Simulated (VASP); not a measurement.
# TiO (P-62m) in VASP: relaxation of the atoms with RPBE

Aim: the relaxation of the atoms of TiO with RPBE.

Program: VASP 6.6.1. These are calculated values, not measurements. Logs are shortened: lines on timing, memory, paths and dates and some standing lists are left out, and cuts for length are marked.

## 1. The undisturbed crystal

Symmetry: P-62m, No. 189, hexagonal system. Conventional cell: a = 4.989 Å, b = 4.989 Å, c = 2.873 Å, α = 90.00°, β = 90.00°, γ = 120.00°. Around Ti (site symmetry -62m) lie 3 O at 1.97 Å. Around Ti (site symmetry -6) lie 6 O at 2.10 Å. Around O (site symmetry m2m) lie 5 Ti at 1.97 to 2.10 Å.

The cell comes from a database or a generator and needn't be the stable form of this composition.

## 2. Relaxation of the atoms, RPBE (atoms moved at random, drawn with an rms of 0.15 Å)

Contents of run.py:

```python
from ase.calculators.vasp import Vasp
from ase.io import read

atoms = read('TiO.xyz')
calc = Vasp(
    directory='calc',
    xc='rpbe',
    pp='PBE',
    setups='recommended',
    pp_version='54',
    prec='Accurate',
    encut=520,
    ediff=1e-06,
    ismear=0,
    sigma=0.1,
    lreal=False,
    lasph=True,
    nelm=80,
    algo='Normal',
    isif=2,
    lwave=False,
    lcharg=False,
    ibrion=2,
    nsw=60,
    ediffg=-0.01,
    kpts=[6, 6, 9],
    gamma=True,
)
atoms.calc = calc

print('energy (eV):', atoms.get_potential_energy())
print('free energy (eV):', atoms.get_potential_energy(force_consistent=True))
print('forces (eV/A):')
print(atoms.get_forces())
print('stress (eV/A^3, Voigt):', atoms.get_stress())
print('Fermi level (eV):', calc.get_fermi_level())
print('cell (A, degrees):', atoms.cell.cellpar())
print('volume (A^3):', atoms.get_volume())
print('scaled positions:')
print(atoms.get_scaled_positions())
```

Contents of TiO.xyz:

```xyz
6
Lattice="4.9890877720 0.0000000000 0.0000000000 -2.4945438860 4.3206767523 0.0000000000 0.0000000000 0.0000000000 2.8733134400" Properties=species:S:1:pos:R:3 pbc="T T T"
Ti    -0.0492946817      0.0452331649      0.0868458987
Ti    -0.0710670608      2.8341435950      1.4209971618
Ti     2.3370408796      1.3207747144      1.4142707350
O     -0.9892138725      1.5083525749      0.0258253412
O      1.8170432284      0.0342413633     -0.0294457161
O      1.6043309767      2.6048496004     -0.0517828548
```

Potentials or basis: VASP PAW PBE potentials, release 54 (Ti_sv, O).

Launch:

```sh
> python run.py
```

Output:

```text
energy (eV): -50.94021002
free energy (eV): -50.94163025
forces (eV/A):
[[ 0.00023659 -0.00397377 -0.00790759]
 [ 0.00479604  0.00495877  0.00253165]
 [-0.00324225 -0.00113916  0.00197136]
 [-0.00171433  0.00209396  0.00722428]
 [ 0.00346201 -0.00062576 -0.00107086]
 [-0.00353806 -0.00131404 -0.00274884]]
stress (eV/A^3, Voigt): [-5.39788696e-02 -5.39630651e-02 -4.93524222e-02  1.27082244e-05
 -3.70635167e-06  3.14213173e-05]
Fermi level (eV): 10.84379981
cell (A, degrees): [  4.98908777   4.98908777   2.87331344  90.          90.
 120.        ]
volume (A^3): 61.937821326403686
scaled positions:
[[0.98298919 0.98871607 0.99986942]
 [0.31622783 0.65527619 0.49954478]
 [0.64966897 0.32201262 0.49954958]
 [0.98296858 0.38328552 0.99940577]
 [0.37756509 0.98866582 0.99964145]
 [0.58838734 0.59405479 0.99969099]]
```

OUTCAR:

```text
ENCUT = 520.000000
   EDIFF = 1.00e-06
   EDIFFG = -1.00e-02
   GGA = RP
   PREC = Accurate
   IBRION = 2
   ISIF = 2
   ISMEAR = 0
   NELM = 80
   NSW = 60
   LASPH = .TRUE.
   LREAL = .FALSE.

 ion  position               nearest neighbor table
   1  0.995  0.010  0.030-   4 1.74   5 1.87   6 1.96
   2  0.314  0.656  0.495-   4 2.13   5 2.17   5 2.19   4 2.19   6 2.20   6 2.24   3 2.81   3 2.84

   3  0.621  0.306  0.492-   5 1.99   5 2.00   6 2.04   6 2.08   4 2.17   4 2.24   2 2.81   2 2.84

   4  0.976  0.349  0.009-   1 1.74   2 2.13   3 2.17   2 2.19   3 2.24
   5  0.368  0.008  0.990-   1 1.87   3 1.99   3 2.00   2 2.17   2 2.19
   6  0.623  0.603  0.982-   1 1.96   3 2.04   3 2.08   2 2.20   2 2.24

  LATTYP: Found a hexagonal cell.
 ALAT       =     4.9890877720
 C/A-ratio  =     0.5759196012

  Lattice vectors:

 A1 = (   4.9890877720,   0.0000000000,   0.0000000000)
 A2 = (  -2.4945438860,   4.3206767523,   0.0000000000)
 A3 = (   0.0000000000,   0.0000000000,   2.8733134400)

Analysis of symmetry for initial positions (statically):
=====================================================================
 Subroutine PRICEL returns:
 Original cell was already a primitive cell.

 Routine SETGRP: Setting up the symmetry group for a
 hexagonal supercell.

 Subroutine GETGRP returns: Found  1 space group operations
 (whereof  1 operations were pure point group operations)
 out of a pool of 24 trial point group operations.

The static configuration has the point symmetry C_1 .

Analysis of symmetry for dynamics (positions and initial velocities):
=====================================================================
 Subroutine PRICEL returns:
 Original cell was already a primitive cell.

 Routine SETGRP: Setting up the symmetry group for a
 hexagonal supercell.

 Subroutine GETGRP returns: Found  1 space group operations
 (whereof  1 operations were pure point group operations)
 out of a pool of 24 trial point group operations.

The dynamic configuration has the point symmetry C_1 .

 Subroutine INISYM returns: Found  1 space group operations
 (whereof  1 operations are pure point group operations),
 and found     1 'primitive' translations

----------------------------------------------------------------------------------------

                                     Primitive cell

  volume of cell :      61.9378

  direct lattice vectors                    reciprocal lattice vectors
     4.989087772  0.000000000  0.000000000     0.200437444  0.115722612  0.000000000
    -2.494543886  4.320676752  0.000000000     0.000000000  0.231445224  0.000000000
     0.000000000  0.000000000  2.873313440     0.000000000  0.000000000  0.348030252

  length of vectors
     4.989087772  4.989087772  2.873313440     0.231445224  0.231445224  0.348030252

  position of ions in fractional coordinates (direct lattice)
     0.995354000  0.010469000  0.030225000
[... 76 lines left out ...]
 SYSTEM =  unknown system
   PREC   = accura    normal or accurate (medium, high low for compatibility)
   ISTART =      0    job   : 0-new  1-cont  2-samecut
   ICHARG =      2    charge: 1-file 2-atom 10-const
   ISPIN  =      1    spin polarized calculation?
   LNONCOLLINEAR =      F non collinear calculations
   LSORBIT =      F    spin-orbit coupling
   LASPH  =      T    aspherical Exc in radial PAW
   ENCUT  =  520.0 eV  38.22 Ry    6.18 a.u.   9.28  9.28  5.34*2*pi/ulx,y,z
   NELM   =     80;   NELMIN=  2; NELMDL= -5     # of ELM steps
   EDIFF  = 0.1E-05   stopping-criterion for ELM
   LREAL  =      F    real-space projection
   EDIFFG = -.1E-01   stopping-criterion for IOM
   NSW    =     60    number of steps for IOM
   IBRION =      2    ionic relax: 0-MD 1-quasi-New 2-CG
   NFREE  =      1    steps in history (QN), initial steepest desc. (CG)
   ISIF   =      2    stress and relaxation
   ISYM   =      2    0-nonsym 1-usesym 2-fastsym
   POTIM  = 0.5000    time-step for ionic-motion
   TEBEG  =    0.0;   TEEND  =   0.0 temperature during run
   PSTRESS=    0.0 pullay stress
   NELECT =      54.0000    total number of electrons
   NUPDOWN=      -1.0000    fix difference up-down
   EMIN   =  10.00;   EMAX   =-10.00  energy-range for DOS
   EFERMI =   0.00;   METHOD = LEGACY
   ISMEAR =     0;   SIGMA  =   0.10  broadening in eV -4-tet -1-fermi 0-gaus
   EFERMI_NEDOS =   21; number of points for ismear=-14 and -15
   IALGO  =     38    algorithm
   IMIX   =      4    mixing-type and parameters
     AMIX     =   0.40;   BMIX     =  1.00
     AMIX_MAG =   1.60;   BMIX_MAG =  1.00
  volume/ion in A,a.u.               =      10.32        69.66
  Fermi-wavevector in a.u.,A,eV,Ry     =   1.563942  2.955423 33.278709  2.445916
  Thomas-Fermi vector in A             =   2.666639
   LORBIT       =      0    0 simple, 1 ext, 2 COOP (PROOUT), +10 PAW based schemes
   GGA     = RP    functional components
   LHFCALC =     F    Hartree Fock is set to
   AEXX    =    0.0000 exact exchange contribution
   IVDW    =     0    specifies the selected vdW correction
   LEPSILON=     F    determine dielectric tensor
   LRPA    =     F    only Hartree local field effects (RPA)
 conjugate gradient relaxation of ions
 non-spin polarized calculation
 Gauss-broadening in eV      SIGMA  =   0.10
  energy-cutoff  :      520.00
  volume of cell :       61.94
 maximum number of plane-waves:      1691
 NGX is ok and might be reduce to    40
   NGX = 19   NGY = 19   NGZ = 11

--------------------------------------- Ionic step        1  -------------------------------------------

 number of electron      53.9999995 magnetization

 Free energy of the ion-electron system (eV)
  ---------------------------------------------------
  ext. energy  EPLUGINS =         0.00000000
  ---------------------------------------------------
  free energy    TOTEN  =       -49.96500696 eV

  energy without entropy =      -49.95899694  energy(sigma->0) =      -49.96200195

------------------------ aborting loop because EDIFF is reached ----------------------------------------

  FORCE on cell =-STRESS in cart. coord.  units (eV):
  Direction    XX          YY          ZZ          XY          YZ          ZX
  --------------------------------------------------------------------------------------
  -------------------------------------------------------------------------------------
  Total        7.1172868      8.9587505      4.4952182     -2.3566495      0.0957669      0.1236661
  in kB      184.1065009    231.7405840    116.2801104    -60.9606597      2.4772521      3.1989332
  external PRESSURE =     177.3757318 kB  Pullay stress =       0.0000000 kB
[... 101 lines left out ...]
  FREE ENERGIE OF THE ION-ELECTRON SYSTEM (eV)
  ---------------------------------------------------
  free  energy   TOTEN  =       -50.7254181035 eV

  energy  without entropy=      -50.7229406080  energy(sigma->0) =      -50.72417936

[... ionic steps 4 to 8 ...]

--------------------------------------- Ionic step        9  -------------------------------------------

 number of electron      54.0000008 magnetization

------------------------ aborting loop because EDIFF is reached ----------------------------------------
[... 75 lines left out ...]
--------------------------------------- Ionic step       11  -------------------------------------------

 number of electron      54.0000008 magnetization

 Free energy of the ion-electron system (eV)
  ---------------------------------------------------
  ext. energy  EPLUGINS =         0.00000000
  ---------------------------------------------------
  free energy    TOTEN  =       -50.94163025 eV

  energy without entropy =      -50.93878980  energy(sigma->0) =      -50.94021002

 E-fermi :  10.8438     XC(G=0): -12.3155

 val. band max:       10.7998013113   @ k =  -0.1667   0.0000   0.1111
 cond. band min:      10.8717776017   @ k =  -0.1667   0.1667   0.0000
 fundamental gap:      0.0719762903
 Fermi energy:        10.8437998096

 k-point     1 :       0.0000    0.0000    0.0000
  band No.  band energies     occupation
      1     -47.6277      2.00000
      2     -47.5497      2.00000
      3     -47.0868      2.00000
      4     -24.0143      2.00000
      5     -24.0136      2.00000
      6     -23.7242      2.00000
[... 829 lines left out ...]
     31      11.7492      0.00000
     32      11.8502      0.00000

 [... further k-points ...]

------------------------ aborting loop because EDIFF is reached ----------------------------------------

  FORCE on cell =-STRESS in cart. coord.  units (eV):
  Direction    XX          YY          ZZ          XY          YZ          ZX
  --------------------------------------------------------------------------------------
  -------------------------------------------------------------------------------------
  Total        3.3433321      3.3423532      3.0567802     -0.0019461     -0.0007871      0.0002296
  in kB       86.4836830     86.4583613     79.0712971     -0.0503411     -0.0203607      0.0059382
  external PRESSURE =      84.0044471 kB  Pullay stress =       0.0000000 kB
[... 21 lines left out ...]
  FREE ENERGIE OF THE ION-ELECTRON SYSTEM (eV)
  ---------------------------------------------------
  free  energy   TOTEN  =       -50.9416302453 eV

  energy  without entropy=      -50.9387898041  energy(sigma->0) =      -50.94021002

 reached required accuracy - stopping structural energy minimisation
```

INCAR:

```text
ENCUT = 520.000000
SIGMA = 0.100000
EDIFF = 1.00e-06
EDIFFG = -1.00e-02
ALGO = Normal
GGA = RP
PREC = Accurate
IBRION = 2
ISIF = 2
ISMEAR = 0
NELM = 80
NSW = 60
LASPH = .TRUE.
LCHARG = .FALSE.
LWAVE = .FALSE.
LREAL = .FALSE.
```

Run time: 19 min. Hardware: 1 thread of Intel Xeon 6975P-C (Granite Rapids), shared host; peak memory 0.39 GiB.

Results:

```
Free energy                  : -50.9416 eV
Energy gained by relaxing    : 162.8 meV/atom
Ionic steps                  : 11
Pressure after relaxing      : 8.4 GPa
Largest force after relaxing : 0.009 eV/Å
Band gap on the k mesh       : none (metal or under the smearing width)
```

Forces in eV/Å, atoms in the order of the input:
```
Ti   0.000 -0.004 -0.008
Ti   0.005  0.005  0.003
Ti  -0.003 -0.001  0.002
O   -0.002  0.002  0.007
O    0.003 -0.001 -0.001
O   -0.004 -0.001 -0.003
```

Step by step:
| step | energy change (eV) | largest force (eV/Å) | pressure (GPa) |
| --- | --- | --- | --- |
| 1 | 0.0000 | 4.8905 | 17.74 |
| 2 | -0.6395 | 2.9552 | 11.01 |
| 3 | -0.7604 | 1.9829 | 10.66 |
| 4 | -0.9611 | 0.3451 | 8.27 |
| 5 | -0.9614 | 0.3496 | 8.30 |
| 6 | -0.9735 | 0.2104 | 8.33 |
| 7 | -0.9747 | 0.1831 | 8.37 |
| 8 | -0.9765 | 0.0415 | 8.40 |
| 9 | -0.9765 | 0.0399 | 8.40 |
| 10 | -0.9766 | 0.0101 | 8.40 |
| 11 | -0.9766 | 0.0089 | 8.40 |

Final structure:
```yaml
crystal:
  lattice:
    - [4.98909, 0.00000, 0.00000]
    - [-2.49454, 4.32068, 0.00000]
    - [0.00000, 0.00000, 2.87331]
  atoms:
    - { symbol: Ti, position: [0.98299, 0.98872, 0.99987] }
    - { symbol: Ti, position: [0.31623, 0.65528, 0.49954] }
    - { symbol: Ti, position: [0.64967, 0.32201, 0.49955] }
    - { symbol: O, position: [0.98297, 0.38329, 0.99941] }
    - { symbol: O, position: [0.37756, 0.98867, 0.99964] }
    - { symbol: O, position: [0.58839, 0.59405, 0.99969] }
```

Levels at points of the mesh, in eV from the Fermi level:
```tsv
k point	band 23	band 24	band 25	band 26	band 27	band 28	band 29	band 30	band 31	band 32
(0.00, 0.00, 0.00)	-5.85	-5.53	-3.44	-0.85	-0.82	-0.82	0.33	0.33	0.76	0.76
(0.50, 0.00, 0.00)	-6.00	-5.24	-2.53	-2.06	-1.76	0.35	0.93	1.09	1.32	1.37
(0.00, 0.50, 0.00)	-6.00	-5.24	-2.53	-2.06	-1.76	0.35	0.93	1.09	1.32	1.37
(0.50, 0.50, 0.00)	-6.00	-5.24	-2.53	-2.06	-1.76	0.35	0.93	1.09	1.32	1.37
```

Caveat: the PAW data sets were made with another functional, which shifts forces and pressure a little; semilocal functionals often make such compounds metallic where correlation or magnetic order opens a gap, which also shifts bond lengths.

## 3. For comparison

An earlier run on the cell as given: functional PBE; potentials or basis VASP PAW PBE potentials, release 64 (Ti_sv, O); cutoff 520 eV; k mesh 6 × 6 × 9; occupations fermi-dirac, width 0.05 eV; no spin polarisation.

- Pressure: 3.2 GPa
- Band gap on the k mesh: none (metal or under the smearing width)
